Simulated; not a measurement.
**Ga2AsP: an axial (c/a) deformation path**

This session takes Ga2AsP and sets out to follow an axial (c/a) deformation at fixed volume.

Method: DFT r2SCAN, scalar-relativistic, plane waves, PAW.

## Step 1: The system as given

Symmetry: R3m, No. 160, trigonal system. Conventional cell: a = 3.930 Å, b = 3.930 Å, c = 19.252 Å, α = 90.00°, β = 90.00°, γ = 120.00°. Around Ga (site symmetry 3m) lie 3 P at 2.39 Å and 1 As at 2.45 Å. Around Ga (site symmetry 3m) lie 1 P at 2.36 Å and 3 As at 2.42 Å. P (site symmetry 3m) has 4 Ga at 2.36 to 2.39 Å as nearest neighbours. Around As (site symmetry 3m) lie 4 Ga at 2.42 to 2.45 Å.

Structure file:

```cif
data_structure
_symmetry_space_group_name_H-M 'P 1'
_symmetry_Int_Tables_number 1
_cell_length_a 6.8066
_cell_length_b 6.8066
_cell_length_c 6.8066
_cell_angle_alpha 33.561
_cell_angle_beta 33.561
_cell_angle_gamma 33.561
_cell_volume 85.84
loop_
_atom_site_label
_atom_site_type_symbol
_atom_site_fract_x
_atom_site_fract_y
_atom_site_fract_z
_atom_site_occupancy
Ga1 Ga 0.99756 0.99756 0.99756 1
Ga2 Ga 0.50249 0.50249 0.50249 1
P1 P 0.62502 0.62502 0.62502 1
As1 As 0.12493 0.12493 0.12493 1
```

It goes back to an entry of the Materials Project, which need not be the stable form.

No relaxation comes first: the listed cell is the starting point.

## Step 2: Setting up an axial (c/a) deformation path

At fixed volume and fractional coordinates, lengths along (0.000, 0.000, 1.000) are scaled against those across it; ρ is that ratio over its starting value.

## Step 3: ρ = 0.850

Input file input.yaml:

```yaml
crystal:
  lattice:
    - [2.0745015624, 1.1977140354, 5.7583215899]
    - [-2.0745015624, 1.1977140354, 5.7583215899]
    - [0.0, -2.3954280709, 5.7583215899]
  atoms:
    - { symbol: Ga, position: [0.9975557, 0.9975557, 0.9975557] }
    - { symbol: Ga, position: [0.50249104, 0.50249104, 0.50249104] }
    - { symbol: P, position: [0.62501978, 0.62501978, 0.62501978] }
    - { symbol: As, position: [0.12493347, 0.12493347, 0.12493347] }
basis:
  ecutwfc: 500
kpoints:
  mp_grid: { grid: [12, 12, 12] }
hamiltonian:
  xc: r2scan
scf:
  occupations: { method: gaussian, width: 0.05 }
output:
  forces: true
  stress: true
  eigenvalues: true
```

Run with:

```
dft run input.yaml --threads 1 --pin off --max-ram 2560MiB --backend cpu --events-out ev --progress --plain --runs-dir out
```

The log of the run, cut to the lines that bear on the results:

```text
Warning: RAYON_NUM_THREADS=1 ignored (pool sized by the plan → 1); use --threads N
[...]
Pseudopotentials: kind: paw
Pseudopotential: Ga, paw, valence charge 13, recommended cutoff 500 eV (meta_gga), Ga.paw
Pseudopotential: P, paw, valence charge 5, recommended cutoff 500 eV (meta_gga), P.paw
Pseudopotential: As, paw, valence charge 15, recommended cutoff 500 eV (meta_gga), As.paw
Functional definition: r2SCAN
[...]
Crystal: 4 atoms, lattice volume = 85.845 Å³
Basis set: ecut = 500 eV, 2193 PW (Γ), FFT grids on a1−a3, a2−a3, a3, exchange–correlation on 128×128×192 points (64 copies of the dense FFT grid, shifted against one another)
Bands: 28, of which v1, the nominal top of the filled ones, is band 23 counted from 1 (22 counted from 0)
Symmetry: 6 space group operations
Space group: R3m (ITA 160), of the structure as read, at distance tolerance 4.4e-5 Å
k-points: 189 of 1728 (time reversal used)
[...]
SCF iter   1: F=—  HF=-13205.242930 eV  |F-HF|=—  |Δ(HF+E_count)|=         —  Δρ=8.36e-3  dr2=3.47e-2  dr2_τ=1.46e-2  ethr=1.77e-3  ⟨swp⟩=6.4  Hψ=25095  notcnv=0
[...]
SCF iter   8: F=-13205.261360 eV  HF=-13205.261360 eV  |F-HF|=4.46e-8  |Δ(HF+E_count)|=   2.76e-9  Δρ=6.24e-6  dr2=3.03e-8  dr2_τ=8.43e-10  ethr=2.17e-10  ⟨swp⟩=10.5  Hψ=25209  notcnv=0
[...]
SCF converged after 8 iterations
Free energy (F): -13205.261360 eV
[...]
E sigma→0 (E₀):  -13205.261360 eV
Fermi energy:    7.620490 eV
[...]
--- Forces (eV/Å), atoms counted from 1 ---
  atom   1  Ga     0.00000000     0.00000000    -2.32726039
  atom   2  Ga     0.00000000     0.00000000    -2.65554988
  atom   3  P     -0.00000000    -0.00000000     2.55777663
  atom   4  As     0.00000000    -0.00000000     2.42507313
[...]
--- Stress (GPa, compression-positive) ---
       -7.582094      -0.000000       0.000000
       -0.000000      -7.582094      -0.000000
        0.000000      -0.000000      27.104381
  P = ⅓ Tr σ = 3.9801 GPa (39.801 kbar)
--- Band table (eV; the first three rows and the last of 189) ---
  k-point 0: bands = ["-28.1918", "-28.1746", "-28.1746", "-28.1655", "-28.1655", "-8.0061", "-7.8625", "-7.8019", "-7.8019", "-7.7517", "-7.7517", "-7.6568", "-7.6568", "-7.6153", "-7.6153", "-5.7326", "-2.8464", "0.4248", "5.4746", "5.4746", "7.3708", "7.3761", "7.3761", "7.8606", [...]
[...]
```

It took 47 s on 1 thread of Intel Xeon 6975P-C (Granite Rapids), shared host; peak memory 0.84 GiB.

## Step 4: Point ρ = 1.200

Changes to input.yaml since step 3:

```diff
@@ -2,5 +2,5 @@
   lattice:
-    - [2.0745015624, 1.1977140354, 5.7583215899]
-    - [-2.0745015624, 1.1977140354, 5.7583215899]
-    - [0.0, -2.3954280709, 5.7583215899]
+    - [1.8492387819, 1.0676585085, 7.2466529423]
+    - [-1.8492387819, 1.0676585085, 7.2466529423]
+    - [0.0, -2.135317017, 7.2466529423]
   atoms:
```

Run with:

```
dft run input.yaml --threads 1 --pin off --max-ram 2560MiB --backend cpu --events-out ev --progress --plain --runs-dir out
```

The log of the run, cut to the lines that bear on the results:

```text
Warning: RAYON_NUM_THREADS=1 ignored (pool sized by the plan → 1); use --threads N
[...]
Pseudopotentials: kind: paw
Pseudopotential: Ga, paw, valence charge 13, recommended cutoff 500 eV (meta_gga), Ga.paw
Pseudopotential: P, paw, valence charge 5, recommended cutoff 500 eV (meta_gga), P.paw
Pseudopotential: As, paw, valence charge 15, recommended cutoff 500 eV (meta_gga), As.paw
Functional definition: r2SCAN
[...]
Crystal: 4 atoms, lattice volume = 85.845 Å³
Basis set: ecut = 500 eV, 2211 PW (Γ), FFT grids on a1−a3, a2−a3, a3, exchange–correlation on 108×108×240 points (64 copies of the dense FFT grid, shifted against one another)
Bands: 28, of which v1, the nominal top of the filled ones, is band 23 counted from 1 (22 counted from 0)
Symmetry: 6 space group operations
Space group: R3m (ITA 160), of the structure as read, at distance tolerance 4.4e-5 Å
k-points: 189 of 1728 (time reversal used)
[...]
SCF iter   8: F=-13205.331399 eV  HF=-13205.331399 eV  |F-HF|=2.03e-9  |Δ(HF+E_count)|=   6.94e-8  Δρ=3.40e-6  dr2=9.42e-9  dr2_τ=1.38e-10  ethr=2.17e-10  ⟨swp⟩=10.4  Hψ=24064  notcnv=0
[...]
SCF converged after 8 iterations
Free energy (F): -13205.331399 eV
[...]
E sigma→0 (E₀):  -13205.331364 eV
Entropy (-TS):   -0.000070 eV (-0.018 meV/atom)
Fermi energy:    8.016489 eV
[...]
--- Forces (eV/Å), atoms counted from 1 ---
  atom   1  Ga     0.00000000     0.00000000     0.46884862
  atom   2  Ga     0.00000000     0.00000000     0.72280679
  atom   3  P     -0.00000000     0.00000000    -0.54033456
  atom   4  As    -0.00000000    -0.00000000    -0.65134428
[...]
--- Stress (GPa, compression-positive) ---
       12.142786       0.000000       0.000000
        0.000000      12.142786       0.000000
        0.000000       0.000000     -12.693021
  P = ⅓ Tr σ = 3.8642 GPa (38.642 kbar)
--- Band table (eV; the first three rows and the last of 189) ---
[... band rows left out ...]
[...]
```

Run time: 41 s. Hardware: 1 thread of Intel Xeon 6975P-C (Granite Rapids), shared host; peak memory 0.82 GiB.

## Step 5: ρ = 0.920

Changes to input.yaml since step 4:

```diff
@@ -2,5 +2,5 @@
   lattice:
-    - [1.8492387819, 1.0676585085, 7.2466529423]
-    - [-1.8492387819, 1.0676585085, 7.2466529423]
-    - [0.0, -2.135317017, 7.2466529423]
+    - [2.0204935375, 1.1665324878, 6.0702771033]
+    - [-2.0204935375, 1.1665324878, 6.0702771033]
+    - [0.0, -2.3330649756, 6.0702771033]
   atoms:
```

Run with:

```
dft run input.yaml --threads 1 --pin off --max-ram 2560MiB --backend cpu --events-out ev --progress --plain --runs-dir out
```

The log of the run, cut to the lines that bear on the results:

```text
[...]
SCF converged after 7 iterations
Free energy (F): -13205.970976 eV
[...]
E sigma→0 (E₀):  -13205.970976 eV
Fermi energy:    7.928367 eV
[...]
--- Forces (eV/Å), atoms counted from 1 ---
  atom   1  Ga     0.00000000    -0.00000000    -0.87407215
  atom   2  Ga     0.00000000    -0.00000000    -1.05167107
  atom   3  P      0.00000000     0.00000000     0.99253217
  atom   4  As     0.00000000    -0.00000000     0.93326924
[...]
--- Stress (GPa, compression-positive) ---
       -4.346474       0.000000       0.000000
        0.000000      -4.346474      -0.000000
        0.000000      -0.000000      11.756768
  P = ⅓ Tr σ = 1.0213 GPa (10.213 kbar)
--- Band table (eV; the first three rows and the last of 189) ---
  k-point 0: bands = ["-28.1749", "-28.1689", "-28.1689", "-28.1573", "-28.1573", "-7.8808", "-7.7585", "-7.7585", "-7.7200", "-7.6936", "-7.6936", "-7.6115", "-7.6115", "-7.5449", "-7.5449", "-5.7006", "-3.2312", "0.4879", "5.8068", "5.8068", "7.4103", "7.4103", "7.4695", "8.3872", [...]
[...]
```

Wall time 43 s (1 thread of Intel Xeon 6975P-C (Granite Rapids), shared host); peak memory 0.83 GiB.

## Step 6: Point ρ = 1.100

Changes to input.yaml since step 5:

```diff
@@ -2,5 +2,5 @@
   lattice:
-    - [2.0204935375, 1.1665324878, 6.0702771033]
-    - [-2.0204935375, 1.1665324878, 6.0702771033]
-    - [0.0, -2.3330649756, 6.0702771033]
+    - [1.9036591024, 1.0990780952, 6.8382518021]
+    - [-1.9036591024, 1.0990780952, 6.8382518021]
+    - [0.0, -2.1981561904, 6.8382518021]
   atoms:
@@ -22 +22,5 @@
   eigenvalues: true
+  write_density: true
+  write_potential: true
+  elf: true
+  volumetric_format: npy
```

Run with:

```
dft run input.yaml --threads 1 --pin off --max-ram 2560MiB --backend cpu --events-out ev --progress --plain --runs-dir out
```

The log of the run:

```text
[... 40 lines left out ...]
SCF 1 converged in 7 iterations: F = -13205.948754 eV  dr2 = 6.73e-8
SCF converged after 7 iterations
Free energy (F): -13205.948754 eV
Harris-Foulkes:  -13205.948754 eV  (|F-HF|=1.41e-8)
Internal energy: -13205.948754 eV  (E = F + TS)
E sigma→0 (E₀):  -13205.948754 eV
Fermi energy:    8.186905 eV
--- Per-component energies (eV) ---
  E_band       = -401.861035
  E_kinetic    = 404.281558
  E_local      = -6448.172087  (includes V_loc(G=0)·N_el)
  E_nonlocal   = 217.336555
  E_hartree    = 3159.036970
  E_xc         = -257.722301
  E_vxc        = -268.925625  (∫ρ·V_xc dr)
  E_paw        = -6431.479429  (= ΣΔE_a)
  E_vpaw       = -638.014286  (= ΣTr[D̂ρ^β])
  E_aug_tail   = -0.000089  (compensation charges beyond the density's cutoff)
  E_vtau       = 13.547395  (kinetic-family band-sum trace: ∫τ·v_τ [+ j·A + Jᵃ·Aᵃ] dr)
  E_ewald      = -3846.375542
  E_core_change = -2.854390  (= ΣΔE_core)
  E_smearing   = -0.000000  (= −TS)
  E_closure    = 0.000000  (closes the sum)
  Σ components = -13205.948754   (vs F -13205.948754, Δ=0.00e0)
--- Forces (eV/Å), atoms counted from 1 ---
  atom   1  Ga     0.00000000     0.00000000     0.44156934
  atom   2  Ga     0.00000000     0.00000000     0.57482604
  atom   3  P     -0.00000000    -0.00000000    -0.48043787
  atom   4  As    -0.00000000    -0.00000000    -0.53603354
  max |Σ_I F_I| component: 7.60e-5 eV/Å
--- Stress (GPa, compression-positive) ---
        5.948572       0.000000       0.000000
        0.000000       5.948572       0.000000
        0.000000       0.000000      -8.503875
  P = ⅓ Tr σ = 1.1311 GPa (11.311 kbar)
--- Band table (eV; the first three rows and the last of 189) ---
  k-point 0: bands = ["-28.1305", "-28.1276", "-28.1276", "-28.1094", "-28.1094", "-7.8448", "-7.8011", "-7.8011", "-7.7052", "-7.7052", "-7.6525", "-7.6194", "-7.6194", "-7.5255", "-7.5255", "-5.7093", "-4.1830", "0.7237", "6.5575", "6.5575", "7.0369", "7.7006", "7.7006", "8.6714", "9.9107", "11.2921", "11.9070", "11.9070"]
  k-point 1: bands = ["-28.1304", "-28.1276", "-28.1275", "-28.1094", "-28.1092", "-7.8489", "-7.7998", "-7.7983", "-7.7066", "-7.7044", "-7.6593", "-7.6168", "-7.6159", "-7.5271", "-7.5252", "-5.6188", "-4.1117", "0.7873", "5.9159", "6.4285", "6.7484", "7.0257", "7.4969", "9.0858", "10.4503", "11.5073", "12.0180", "12.1905"]
  k-point 2: bands = ["-28.1301", "-28.1278", "-28.1274", "-28.1094", "-28.1088", "-7.8608", "-7.7959", "-7.7912", "-7.7102", "-7.7020", "-7.6761", "-7.6101", "-7.6070", "-7.5313", "-7.5239", "-5.3535", "-3.9053", "0.9537", "4.7219", "5.3808", "6.1169", "6.7307", "7.0329", "9.5515", "10.8130", "11.2849", "12.7430", "12.8677"]
  k-point 188: bands = ["-28.1305", "-28.1276", "-28.1276", "-28.1094", "-28.1094", "-7.8415", "-7.8005", "-7.8005", "-7.7043", "-7.7043", "-7.6621", "-7.6207", "-7.6207", "-7.5257", "-7.5257", "-5.1982", "-4.9705", "2.9144", "3.1869", "6.7037", "6.7037", "7.4335", "7.4335", "10.0439", "10.6058", "12.3531", "12.3531", "12.9610"]
```

Wall time 52 s (1 thread of Intel Xeon 6975P-C (Granite Rapids), shared host); peak memory 0.83 GiB.

The maps below are laid out on this run's own conventional cell (a, b, c = 3.807, 3.807, 20.515 Å).

Density in a lattice plane of the grid's cell (edges 3.81 and 20.51 Å, at 0.000 of the third edge), which holds Ga and P and As.

Values in e/Å³, 12 rows by 6 columns:
```
 0.04  0.06  0.10  0.14  0.10  0.06
 0.03  0.07  0.25  0.44  0.25  0.07
 0.02  0.04  0.10  0.17  0.10  0.04
 0.49  0.41  0.24  0.21  0.24  0.41
 0.70  0.40  0.10  0.04  0.10  0.40
51.00  1.88  0.26  0.17  0.26  1.88
 0.04  0.05  0.10  0.15  0.10  0.05
 0.03  0.07  0.24  0.42  0.24  0.07
 0.02  0.04  0.10  0.16  0.10  0.04
 0.80  0.44  0.25  0.22  0.25  0.44
 0.87  0.42  0.11  0.04  0.11  0.42
51.09  1.88  0.24  0.16  0.24  1.88
```
Columns run along the first of these edges and rows up along the second, over one cell in 6 and 12 even steps from the bottom left corner. Atoms in the plane (fractional): Ga at (0.00, 1.00), Ga at (0.00, 0.50), P at (0.00, 0.63), As at (0.00, 0.12).

ELF in the same plane.

Ten even steps from '0' (0.01) to '9' (0.85):
```
237773
002320
014441
027972
004640
222222
297279
586068
441014
415651
237673
002420
003430
028982
004640
322222
377377
475057
541014
415651
```
Columns run along the first of these edges and rows up along the second, over one cell in 6 and 20 even steps from the bottom left corner. Atoms in the plane (fractional): Ga at (0.00, 1.00), Ga at (0.00, 0.50), P at (0.00, 0.63), As at (0.00, 0.12).

Both are smooth fields of the valence electrons: close to the nuclei they are not physical.

Maxima of ELF outside the ion cores: 0.92 on the P–Ga line, 0.9 Å from P; 0.92 in the shell around P, 0.8 Å from P; 0.81 on the As–Ga line, 1.1 Å from As.

## Step 7: Point ρ = 0.960

Changes to input.yaml since step 6:

```diff
@@ -2,5 +2,5 @@
   lattice:
-    - [1.9036591024, 1.0990780952, 6.8382518021]
-    - [-1.9036591024, 1.0990780952, 6.8382518021]
-    - [0.0, -2.1981561904, 6.8382518021]
+    - [1.9920320909, 1.1501002639, 6.2449761942]
+    - [-1.9920320909, 1.1501002639, 6.2449761942]
+    - [0.0, -2.3002005279, 6.2449761942]
   atoms:
@@ -22,5 +22 @@
   eigenvalues: true
-  write_density: true
-  write_potential: true
-  elf: true
-  volumetric_format: npy
```

Run with:

```
dft run input.yaml --threads 1 --pin off --max-ram 2560MiB --backend cpu --events-out ev --progress --plain --runs-dir out
```

The log of the run, cut to the lines that bear on the results:

```text
Warning: RAYON_NUM_THREADS=1 ignored (pool sized by the plan → 1); use --threads N
[...]
Pseudopotentials: kind: paw
Pseudopotential: Ga, paw, valence charge 13, recommended cutoff 500 eV (meta_gga), Ga.paw
Pseudopotential: P, paw, valence charge 5, recommended cutoff 500 eV (meta_gga), P.paw
Pseudopotential: As, paw, valence charge 15, recommended cutoff 500 eV (meta_gga), As.paw
Functional definition: r2SCAN
[...]
Crystal: 4 atoms, lattice volume = 85.845 Å³
Basis set: ecut = 500 eV, 2165 PW (Γ), FFT grids on a1−a3, a2−a3, a3, exchange–correlation on 120×120×200 points (64 copies of the dense FFT grid, shifted against one another)
Bands: 28, of which v1, the nominal top of the filled ones, is band 23 counted from 1 (22 counted from 0)
Symmetry: 6 space group operations
Space group: R3m (ITA 160), of the structure as read, at distance tolerance 4.4e-5 Å
k-points: 189 of 1728 (time reversal used)
[...]
SCF iter   1: F=—  HF=-13206.133647 eV  |F-HF|=—  |Δ(HF+E_count)|=         —  Δρ=8.45e-3  dr2=3.64e-2  dr2_τ=1.15e-2  ethr=1.77e-3  ⟨swp⟩=6.3  Hψ=23882  notcnv=0
[...]
SCF iter   7: F=-13206.149237 eV  HF=-13206.149237 eV  |F-HF|=3.42e-9  |Δ(HF+E_count)|=   1.07e-6  Δρ=7.50e-6  dr2=6.42e-8  dr2_τ=1.49e-9  ethr=2.17e-10  ⟨swp⟩=5.1  Hψ=25289  notcnv=0
[...]
SCF converged after 7 iterations
Free energy (F): -13206.149237 eV
[...]
E sigma→0 (E₀):  -13206.149237 eV
Fermi energy:    8.078687 eV
[...]
--- Forces (eV/Å), atoms counted from 1 ---
  atom   1  Ga     0.00000000     0.00000000    -0.35055506
  atom   2  Ga     0.00000000     0.00000000    -0.44778794
  atom   3  P      0.00000000    -0.00000000     0.41868674
  atom   4  As     0.00000000    -0.00000000     0.37969015
[...]
--- Stress (GPa, compression-positive) ---
       -2.241428       0.000000       0.000000
        0.000000      -2.241428      -0.000000
        0.000000      -0.000000       5.260790
  P = ⅓ Tr σ = 0.2593 GPa (2.593 kbar)
--- Band table (eV; the first three rows and the last of 189) ---
[... band rows left out ...]
[...]
```

It took 39 s on 1 thread of Intel Xeon 6975P-C (Granite Rapids), shared host; peak memory 0.82 GiB.

## Step 8: ρ = 1.050

Changes to input.yaml since step 7:

```diff
@@ -2,5 +2,5 @@
   lattice:
-    - [1.9920320909, 1.1501002639, 6.2449761942]
-    - [-1.9920320909, 1.1501002639, 6.2449761942]
-    - [0.0, -2.3002005279, 6.2449761942]
+    - [1.9334085811, 1.1162539647, 6.6294296226]
+    - [-1.9334085811, 1.1162539647, 6.6294296226]
+    - [0.0, -2.2325079295, 6.6294296225]
   atoms:
```

Run with:

```
dft run input.yaml --threads 1 --pin off --max-ram 2560MiB --backend cpu --events-out ev --progress --plain --runs-dir out
```

The log of the run, cut to the lines that bear on the results:

```text
Warning: RAYON_NUM_THREADS=1 ignored (pool sized by the plan → 1); use --threads N
[...]
Pseudopotentials: kind: paw
Pseudopotential: Ga, paw, valence charge 13, recommended cutoff 500 eV (meta_gga), Ga.paw
Pseudopotential: P, paw, valence charge 5, recommended cutoff 500 eV (meta_gga), P.paw
Pseudopotential: As, paw, valence charge 15, recommended cutoff 500 eV (meta_gga), As.paw
Functional definition: r2SCAN
[...]
Crystal: 4 atoms, lattice volume = 85.845 Å³
Basis set: ecut = 500 eV, 2161 PW (Γ), FFT grids on a1−a3, a2−a3, a3, exchange–correlation on 120×120×216 points (64 copies of the dense FFT grid, shifted against one another)
Bands: 28, of which v1, the nominal top of the filled ones, is band 23 counted from 1 (22 counted from 0)
Symmetry: 6 space group operations
Space group: R3m (ITA 160), of the structure as read, at distance tolerance 4.4e-5 Å
k-points: 189 of 1728 (time reversal used)
[...]
SCF iter   1: F=—  HF=-13206.119113 eV  |F-HF|=—  |Δ(HF+E_count)|=         —  Δρ=8.46e-3  dr2=3.69e-2  dr2_τ=1.14e-2  ethr=1.77e-3  ⟨swp⟩=6.3  Hψ=23749  notcnv=0
[...]
SCF iter   7: F=-13206.134842 eV  HF=-13206.134842 eV  |F-HF|=1.34e-8  |Δ(HF+E_count)|=   1.01e-6  Δρ=6.60e-6  dr2=5.62e-8  dr2_τ=1.31e-9  ethr=2.17e-10  ⟨swp⟩=5.1  Hψ=25353  notcnv=0
[...]
SCF converged after 7 iterations
Free energy (F): -13206.134842 eV
[...]
E sigma→0 (E₀):  -13206.134842 eV
Fermi energy:    8.240172 eV
[...]
--- Forces (eV/Å), atoms counted from 1 ---
  atom   1  Ga     0.00000000    -0.00000000     0.29636471
  atom   2  Ga     0.00000000    -0.00000000     0.35694224
  atom   3  P      0.00000000     0.00000000    -0.30776360
  atom   4  As    -0.00000000     0.00000000    -0.34558126
[...]
--- Stress (GPa, compression-positive) ---
        2.919831       0.000000       0.000000
        0.000000       2.919831       0.000000
        0.000000       0.000000      -4.889245
  P = ⅓ Tr σ = 0.3168 GPa (3.168 kbar)
--- Band table (eV; the first three rows and the last of 189) ---
[... band rows left out ...]
[...]
```

Wall time 41 s (1 thread of Intel Xeon 6975P-C (Granite Rapids), shared host); peak memory 0.84 GiB.

## Step 9: The scan collected

The scan, with free energies counted from the undisturbed cell:

| ρ | ΔE (meV/atom) | pressure (GPa) | gap on the mesh (eV) | space group |
| --- | --- | --- | --- | --- |
| 0.850 | 235.6 | 4.0 | 0.48 | R3m |
| 0.920 | 58.2 | 1.0 | 0.92 | R3m |
| 0.960 | 13.6 | 0.3 | 1.24 | R3m |
| 1.000 | 0.0 | 0.0 | 1.46 | R3m |
| 1.050 | 17.2 | 0.3 | 1.30 | R3m |
| 1.100 | 63.7 | 1.1 | 0.97 | R3m |
| 1.200 | 218.1 | 3.9 | 0.00 | R3m |

Where the gap reads zero, the mesh chosen for the insulator is on the coarse side.

## Step 10: Results

| quantity | value |
| --- | --- |
| highest point | 235.6 meV/atom at ρ = 0.850 |

**Reading.** No sampled point lies below the undisturbed cell. No further minimum shows among the sampled points. The gap on the mesh, 1.46 eV at the start, reads zero at ρ = 1.200.
